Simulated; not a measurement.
⁴³Ca fingerprints of the forms of NaCaAsO₄

Computed with an electronic-structure code: DFT, PBE, plane waves and PAW, scalar-relativistic, 420 eV cutoff. Q(⁴³Ca) = -40.80 mb, I = 7/2. The cells come from the COD and the Materials Project (computed, not necessarily observed phases), with the atoms as given or relaxed (PBE, cell held). Calculated pressures reach 2 GPa in size and forces 0.3 eV/Å in them. Spin–orbit coupling is left out.

(1) Rank the structures by their largest ⁴³Ca |C_Q|, smallest first.
A. Cmcm, 14 atoms in the cell run; Ca site: 6 O at 2.33–2.42 Å
B. Pnma, 28 atoms in the cell run; Ca site: 6 O at 2.29–2.43 Å

Answers

(1) A (1.61 MHz), B (2.82 MHz).

Run times: of two timed runs behind this, the shorter took 22 s of wall time and the longer 2.7 min, on one thread of Arm Neoverse V1 or Intel Xeon Platinum 8488C (Sapphire Rapids). Shared hosts; development build.
